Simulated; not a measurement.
# Relaxing platinum (fcc)

The calculation used DFT, PBE, plane waves (420 eV) with PAW, scalar-relativistic.

k-point mesh 14×14×14, Fermi-Dirac smearing 0.1 eV, no spin polarisation. Cell and atoms relax.

Starting structure:

```yaml
crystal:
  lattice:
    - [0.0, 1.96155, 1.96155]
    - [1.96155, 0.0, 1.96155]
    - [1.96155, 1.96155, 0.0]
  atoms:
    - { symbol: Pt, position: [0.0, 0.0, 0.0] }
hamiltonian:
  xc: pbe
  pseudopotentials:
    kind: paw
    paw:
      Pt: "pseudopotentials/Pt.paw"
basis:
  ecutwfc: 420
  fft_grid_basis: typed
kpoints:
  mp_grid: { grid: [14, 14, 14], shift: [0, 0, 0] }
magnetization:
  spin_polarized: false
scf:
  occupations: { method: fermi_dirac, width: 0.1 }
relax:
  max_steps: 60
  f_tol: 0.01
  cell: {}
```

Problem. What cell does the relaxation end in?

Solution. Fm-3m with a = 3.972 Å; 15.66 Å³ per atom against 15.09 at the start (3.8 %).

Problem. How much energy does the relaxation gain?

Solution. 17.0 meV per atom.

Timing: the PBE relaxation behind this took 15 s (wall time) on one thread (processor not recorded). The program was a development build.
